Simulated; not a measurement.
MgSi:

```xyz
4
Lattice="5.3304 -1.4828 0.0000 5.3304 1.4828 0.0000 -1.6527 0.0000 4.4806" Properties=species:S:1:pos:R:3 pbc="T T T"
Si    3.4431    0.0000    0.7096
Si    5.5650    0.0000    3.7710
Mg    0.6088    0.0000    1.4071
Mg    8.3993    0.0000    3.0735
```

The cell comes from a database or a generator and needn't be the stable form of this composition.

Base run:

```yaml
Program: an electronic-structure code
Functional: PBEsol
Potentials_or_basis: all-electron LAPW, scalar-relativistic
Cutoff: 147 eV (chosen from the basis error)
Basis_error_allowed: 0.002 eV/atom
k_mesh: 9 × 9 × 6
Occupations: fermi-dirac, width 0.05 eV
Spin: no spin polarisation
```

Its results: pressure -1.0 GPa; largest force 0.177 eV/Å.

Question: The run is repeated on the same cell with these changes: functional from PBEsol to LDA. What comes out?

Answer: Pressure -2.7 GPa; largest force 0.199 eV/Å.

LDA binds more tightly than PBEsol, so the same cell stands under less pressure.

Wall times with 4 atoms in the input: LDA band structure, 14 s; PBEsol band structure, 15 s. They ran on 2 threads of Arm Neoverse V1. The times give a sense of scale, and aren't a controlled comparison. The hosts were shared with other jobs. The program was a development build.
